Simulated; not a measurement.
A trial cell of TiGe2, before relaxation:

```
CELL_PARAMETERS angstrom
4.89311 0.00000 0.00000
0.00000 4.89311 0.00000
0.00000 0.00000 4.49126
ATOMIC_POSITIONS crystal
Ti 0.00000 0.00000 0.07288
Ti 0.00000 0.00000 0.55110
Ge 0.50000 0.00000 0.33097
Ge 0.00000 0.50000 0.33097
Ge 0.50000 0.50000 0.06729
Ge 0.50000 0.50000 0.50743
```

These are results of DFT PBE, scalar-relativistic, plane waves, PAW, not measurements. Cutoff 420 eV, Gaussian smearing, Γ-centred meshes. Cell and atoms relax first on a coarse mesh and then on a finer one. In between, the cell is made exact in the group found at 0.06 Å. In metals the finer mesh still leaves noise of several meV/atom or more. The steps can't lower the symmetry of their start. No spin polarisation in the relaxation; trial moments died out in a coarse test.

A guess keeps its type if space group and coordination stay and the shape of the cell changes little (axis ratios within about 15 %, angles within 6°); the volume may change.

Problem. Does this structure survive the relaxation?

Solution. It doesn't keep its type. The symmetry goes from P4mm (No. 99) to P4/mmm (No. 123). The volume per atom grows by 2.6 %, from 17.9 to 18.4 Å³. The shortest distance goes from 1.98 Å (Ge–Ge) to 2.49 Å (Ge–Ge). Counting neighbours within 15 % of an atom's shortest distance, the start has Ge 1/8, Ti 2 and the end Ge 5/8, Ti 8. In detail, at the end Ti has 8 Ge at 2.70–2.77 Å; Ge on a site of symmetry mmm has 4 Ge at 2.54 Å and 4 Ti at 2.77 Å; Ge on a site of symmetry 4mm is surrounded by 1 Ge at 2.49 Å and 4 Ti at 2.70 Å.

```cif
data_structure
_symmetry_space_group_name_H-M 'P 1'
_symmetry_Int_Tables_number 1
_cell_length_a 3.5964
_cell_length_b 3.5964
_cell_length_c 8.5274
_cell_angle_alpha 90.000
_cell_angle_beta 90.000
_cell_angle_gamma 90.000
_cell_volume 110.30
loop_
_atom_site_label
_atom_site_type_symbol
_atom_site_fract_x
_atom_site_fract_y
_atom_site_fract_z
_atom_site_occupancy
Ti1 Ti 0.00000 0.00000 0.75282 1
Ti2 Ti 0.00000 0.00000 0.24718 1
Ge1 Ge 0.50000 0.00000 0.00000 1
Ge2 Ge 0.00000 0.50000 0.00000 1
Ge3 Ge 0.50000 0.50000 0.64608 1
Ge4 Ge 0.50000 0.50000 0.35392 1
```

Energies over the elements count from the elements' standard structures at the same level, with no fitted energy shifts.

Problem. At what energy does it end?

Solution. −0.13 eV/atom.

The last run used a 10×10×6 mesh (in the run's order of axes) for its 6-atom cell and Gaussian smearing of 0.10 eV. Symmetry constrained the relaxation, so the result can be a saddle point. Another cell of TiGe2 relaxed alike, in Fddd (a cell as deposited in COD), lies 293 meV/atom lower, so this cell isn't the stable form at this level.

In counts of neighbours, a slash parts the counts of unlike sites.

Wall time of the runs with 6 atoms in the input, where recorded: PBE single point (2 runs), 7.8 to 17 s each; PBE cell relaxation (3 runs), 4.3 to 5.8 min each. They ran on one thread of Arm Neoverse V2. Launch command: `dft run input.yaml --threads 1 --pin off --max-ram 2560MiB --backend cpu --events-out ev --progress --plain --runs-dir out`. Each time covers all that its run computed. The hosts were shared with other jobs. The program was a development build.
